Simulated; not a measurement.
What does this script print? It uses the Python package of the program (0.2.0).

Contents of `POSCAR_tlbif4`:
```text
TlBiF4
1.0
   3.97658207    0.00000000    0.00000000
   0.00000000    3.97658207    0.00000000
   0.00000000    0.00000000    6.61438915
Tl Bi F
1 1 4
Direct
   0.00000000    0.00000000    0.00000000
   0.50000000    0.50000000    0.50000000
   0.50000000    0.00000000    0.69755014
   0.00000000    0.50000000    0.30244986
   0.50000000    0.00000000    0.30244986
   0.00000000    0.50000000    0.69755014
```

The script, `tlbif4.py`:
```python
# -*- coding: utf-8 -*-
"""Band curvature masses of TlBiF4."""

import dft as az
from ase.io import read
import numpy as np

atoms = read("POSCAR_tlbif4", format="vasp")
xtal = az.Crystal.from_ase(atoms)

calculation = xtal.calculation()
calculation = calculation.functional("pbesol")
calculation = calculation.pseudopotentials("paw")
calculation = calculation.kpoints(4, 4, 4, center="gamma").occupations("fixed")
# step 1: where the edges lie on the mesh
result = calculation.band_table().run()
data = result.report
levels = np.array(data["eigenvalues_ev"])
filled = round(data["n_electrons"] / 2)
edges = {"top filled band": (filled - 1, levels[:, filled - 1].argmax()), "lowest empty band": (filled, levels[:, filled].argmin())}
gap = levels[:, filled].min() - levels[:, filled - 1].max()
print(f"gap on the mesh {gap:.3f} eV")
if gap <= 0.05:
    print("no gap: band-edge masses have no meaning here")
    edges = {}
reciprocal = 2 * np.pi * np.linalg.inv(result.lattice.cell_ang).T
step = 0.01  # 1/A

# second differences give the curvature tensor; masses are hbar^2/m_e = 7.61996 eV A^2 over its eigenvalues
pairs = [(0, 1), (0, 2), (1, 2)]
moves = [sign * axis for axis in np.eye(3) for sign in (-1, 1)]
moves += [s1 * np.eye(3)[i] + s2 * np.eye(3)[j] for i, j in pairs for s1 in (1, -1) for s2 in (1, -1)]
for name, (band, index) in edges.items():
    together = int(np.sum(np.abs(levels[index] - levels[index, band]) < 2e-3))
    print(name, "at k =", np.round(data["kpoints_frac"][index], 4), f"E = {levels[index, band]:.4f} eV, degeneracy {together}")
    centre = np.array(data["kpoints_frac"][index]) @ reciprocal
    points = [centre] + [centre + step * move for move in moves]
    table = calculation.band_structure(points, intervals=1, cartesian=True).run().band_structure().channels[0].eigenvalues_ev
    if together > 1:
        level = np.flatnonzero(np.abs(levels[index] - levels[index, band]) < 2e-3)
        along = (table[1, level] + table[2, level] - 2 * table[0, level]) / step ** 2
        print("  degenerate level, no single mass tensor; masses of its branches along x:", np.round(7.61996 / along, 3), "m_e")
        continue
    e = table[:, band]
    hessian = np.diag((e[1:7:2] + e[2:7:2] - 2 * e[0]) / step ** 2)
    for (i, j), (pp, pm, mp, mm) in zip(pairs, e[7:].reshape(3, 4)):
        hessian[i, j] = hessian[j, i] = (pp - pm - mp + mm) / (4 * step ** 2)
    curvatures, axes = np.linalg.eigh(hessian)
    slope = (e[2:7:2] - e[1:7:2]) / (2 * step)
    print("  slope (eV A):", np.round(slope, 3) + 0.0, "" if np.abs(slope).max() < 0.05 else "- no extremum here, so these are local curvatures and no band-edge masses")
    for curvature, axis in zip(curvatures, axes.T):
        print(f"  principal mass {7.61996 / curvature:8.3f} m_e along", np.round(axis, 2) + 0.0)
```

```console
$ python tlbif4.py
DeckWarning: basis.ecutwfc = 420 eV, auto-derived from the records' recommended cutoffs: set by Tl (normal level)
gap on the mesh 3.472 eV
top filled band at k = [ 0.  -0.5 -0.5] E = 4.9246 eV, degeneracy 1
  slope (eV A): [0. 0. 0.]
  principal mass   -1.124 m_e along [0. 0. 1.]
  principal mass   -2.327 m_e along [0. 1. 0.]
  principal mass  -12.365 m_e along [1. 0. 0.]
lowest empty band at k = [0. 0. 0.] E = 8.3971 eV, degeneracy 1
  slope (eV A): [0. 0. 0.]
  principal mass    0.939 m_e along [ 0.  0. -1.]
  principal mass    0.426 m_e along [ 0.32 -0.95  0.  ]
  principal mass    0.426 m_e along [0.95 0.32 0.  ]
```
(Warnings from the package without file and line.)

What to keep in mind:
- Total energies depend on the potentials; only differences at equal settings carry meaning. A total without «per atom» is that of the whole cell that was run.
- Spin-orbit coupling, left out here, can change this gap by several tenths of an eV, and inverted bands can meet off the mesh.
- This cell is a computed structure, which may not be the phase found in nature.
- Levels are Kohn-Sham eigenvalues on this mesh, without spin-orbit coupling.
- The masses are finite-difference curvatures at extrema found on a coarse mesh, which needn't be the true band edges; a step that is long against the gap makes them too heavy. At a valence maximum the curvature is negative (the hole mass is its size); mixed signs mark a saddle. Spin-orbit coupling is left out, and light masses scale with the Kohn-Sham gap.
- Hardware and time: 12 s on 1 thread of Arm Neoverse V2, on a shared host, peak memory 0.49 GiB.
